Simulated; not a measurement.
CuCl2:

```
Cu Cl
1.0
    -2.25486    2.25486    6.85990
     2.25486   -2.25486    6.85990
     2.25486    2.25486   -6.85990
Cu Cl
1 2
Cartesian
  0.0000 0.0000 0.0000
  2.2549 0.0000 0.0000
  0.0000 2.2549 0.0000
```

Measurements of this composition are mostly on another form, of space group No. 12.

Base run:

- Program: an electronic-structure code
- Functional: LDA
- Potentials or basis: built-in PAW
- Cutoff: 420 eV (not typed: the program's choice for these potentials)
- k mesh: 8 × 8 × 8
- Occupations: fermi-dirac, width 0.05 eV
- Spin: no spin polarisation

Its results: band gap on the k mesh none (metal or under the smearing width); pressure -1.9 GPa.

Q: The run is repeated on the same cell with these changes: functional from LDA to r2SCAN; cutoff from 420 eV (not typed: the program's choice for these potentials) to 500 eV (not typed: the program's choice for these potentials). What comes out?

A: Band gap on the k mesh none (metal or under the smearing width); pressure -0.3 GPa.

Caveats: an odd number of electrons without spin polarisation forces a metal; a magnetic or distorted state may lie lower; the run has no spin polarisation; semilocal functionals often make such compounds metallic where correlation or magnetic order opens a gap, which also shifts bond lengths; the PAW data sets come from PBE, with cores solved anew for the run's functional, which leaves a small shift of forces and pressure.

Wall time of the runs with 3 atoms in the input: LDA band structure, 6.5 s; r2SCAN band structure, 13 s. They ran on 2 threads of Intel Xeon 6975P-C (Granite Rapids). Launch command: `dft run input.yaml --threads 2 --pin off --max-ram 5632MiB --backend cpu --events-out ev --progress --plain --runs-dir out`. Each time covers all that its run computed. The hosts were shared, and the program was a development build.
